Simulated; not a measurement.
LiCl:

```
CELL_PARAMETERS angstrom
0.00000 2.56477 2.56477
2.56477 0.00000 2.56477
2.56477 2.56477 0.00000
ATOMIC_POSITIONS crystal
Cl 0.50000 0.50000 0.50000
Li 0.00000 0.00000 0.00000
```

Base run:

```yaml
Program: an electronic-structure code
Functional: r2SCAN
Potentials_or_basis: all-electron LAPW, scalar-relativistic
Cutoff: 161 eV
Density_cutoff: 644 eV
Basis_error_allowed: 0.001 eV/atom
k_mesh: 9 × 9 × 9
Occupations: fermi-dirac, width 0.05 eV
Spin: no spin polarisation
```

Its results: band gap on the k mesh 7.23 eV, direct; pressure -0.4 GPa.

Q: After a change of settings the same cell gave: band gap on the k mesh 6.47 eV, direct; pressure 2.0 GPa. Which change was it?
A. functional from r2SCAN to LDA; occupations from fermi-dirac, width 0.05 eV to gaussian, width 0.1 eV
B. functional from r2SCAN to PBEsol
C. functional from r2SCAN to BLYP
D. functional from r2SCAN to PBEsol; potentials or basis from all-electron LAPW, scalar-relativistic to all-electron LAPW, non-relativistic

A: C.

r2SCAN gives the wider gap, since meta-GGAs in the generalised Kohn-Sham scheme recover part of the derivative discontinuity.

Not every run made on this cell is shown here.

Run times: 6 timed runs behind this (inputs of 2 atoms) took 1.7 to 6.4 s of wall time each (median 3.3 s), on one thread of various Arm Neoverse and Intel Xeon processors. For example: LDA single point, 1.7 s; r2SCAN band structure, 6.4 s. Each time covers all that its run computed. The hosts were shared with other jobs. The program was a development build.
